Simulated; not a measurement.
# H4IN: the band gap up the ladder of functionals

One table from this session's results is given with a row withheld; the runs are named, their logs left out.

Program: an electronic-structure code. PAW datasets, plane waves. Calculated at 0 K for a non-magnetic cell.

### The structure to begin with

The cell was relaxed beforehand with r2SCAN+rVV10.

The symmetry is P4/nmm (No. 129, tetragonal); a = 6.066 Å, c = 4.318 Å in the conventional setting, 13.24 Å³ an atom. Around H lie 1 N at 1.03 Å; around I lie 4 H at 2.63 Å; around N lie 4 H at 1.03 Å.

Structure file:

```cif
data_structure
_symmetry_space_group_name_H-M 'P 1'
_symmetry_Int_Tables_number 1
_cell_length_a 6.0659
_cell_length_b 6.0659
_cell_length_c 4.3180
_cell_angle_alpha 90.000
_cell_angle_beta 90.000
_cell_angle_gamma 90.000
_cell_volume 158.88
loop_
_atom_site_label
_atom_site_type_symbol
_atom_site_fract_x
_atom_site_fract_y
_atom_site_fract_z
_atom_site_occupancy
H1 H 0.36084 0.50000 0.13784 1
H2 H 0.63916 0.50000 0.13784 1
H3 H 0.86084 0.00000 0.86216 1
H4 H 0.13916 0.00000 0.86216 1
H5 H 0.50000 0.36084 0.86216 1
H6 H 0.50000 0.63916 0.86216 1
H7 H 0.00000 0.86084 0.13784 1
H8 H 0.00000 0.13916 0.13784 1
I1 I 0.00000 0.50000 0.47508 1
I2 I 0.50000 0.00000 0.52492 1
N1 N 0.50000 0.50000 0.00000 1
N2 N 0.00000 0.00000 0.00000 1
```

The first run:

Input file input.yaml:

```yaml
crystal:
  lattice:
    - [6.0658574804, 0.0, 0.0]
    - [0.0, 6.0658574804, 0.0]
    - [0.0, 0.0, 4.3179922012]
  atoms:
    - { symbol: H, position: [0.3608386301, 0.5, 0.1378377812] }
    - { symbol: H, position: [0.6391613699, 0.5, 0.1378377812] }
    - { symbol: H, position: [0.8608386301, 0.0, 0.8621622188] }
    - { symbol: H, position: [0.1391613699, 0.0, 0.8621622188] }
    - { symbol: H, position: [0.5, 0.3608386301, 0.8621622188] }
    - { symbol: H, position: [0.5, 0.6391613699, 0.8621622188] }
    - { symbol: H, position: [0.0, 0.8608386301, 0.1378377812] }
    - { symbol: H, position: [0.0, 0.1391613699, 0.1378377812] }
    - { symbol: I, position: [0.0, 0.5, 0.475076632] }
    - { symbol: I, position: [0.5, 0.0, 0.524923368] }
    - { symbol: "N", position: [0.5, 0.5, 0.0] }
    - { symbol: "N", position: [0.0, 0.0, 0.0] }
kpoints:
  mp_grid: { grid: [4, 4, 6] }
  band_path:
    path:
      - [[0.0, 0.0, 0.0], [0.0, 0.5, 0.0], [0.5, 0.5, 0.0], [0.0, 0.0, 0.0], [0.0, 0.0, 0.5], [0.0, 0.5, 0.5], [0.5, 0.5, 0.5], [0.0, 0.0, 0.5]]
      - [[0.0, 0.5, 0.0], [0.0, 0.5, 0.5]]
      - [[0.5, 0.5, 0.0], [0.5, 0.5, 0.5]]
    npoints: 10
hamiltonian:
  xc: pbe
scf:
  occupations: { method: fermi_dirac, width: 0.02 }
  n_extra_bands: 7
output:
  forces: true
  stress: true
  eigenvalues: true
```

Steps of the session up to this table: Band structure with PBE; Single point with r2SCAN; HSE06; PBE+SOC; PBE0 at the same geometry.

One of the session's tables, all rows but one given; the rest of the session is left out.

```
  level  gap (eV)
    PBE      3.67
 r2SCAN      4.24
  HSE06      4.71
PBE+SOC         ?
   PBE0      5.39
```

Q: Estimate the row for PBE+SOC from the others.

The run gave: gap (eV): 3.53. In the column «gap (eV)» it is the lowest.

Meshes: PBE 4×4×6, r2SCAN 4×4×6, HSE06 4×4×4, PBE+SOC 4×4×6, PBE0 4×4×4

In words: The gap runs from 3.53 eV (PBE+SOC) to 5.39 eV (PBE0). PBE reaches 78 % of the HSE06 value, and r2SCAN 90 %. PBE0 lies 0.69 eV above HSE06, which differs from it by screening the long-range exchange.

To keep in mind: Warnings in the runs' records: stress scf threshold loose, stress exchange threshold loose.

Run times: 5 timed runs behind this (inputs of 12 atoms) needed 4.7 to 94 s of wall time each (median 28 s), on one NVIDIA H100 GPU, with 2 threads of AMD EPYC 7R13 (Zen 3). Of these: PBE band structure, 21 s; r2SCAN single point, 28 s; HSE06 single point, 86 s; PBE0 single point, 94 s. Each time covers all that its run computed. The hosts were shared with other jobs. The program was a development build.
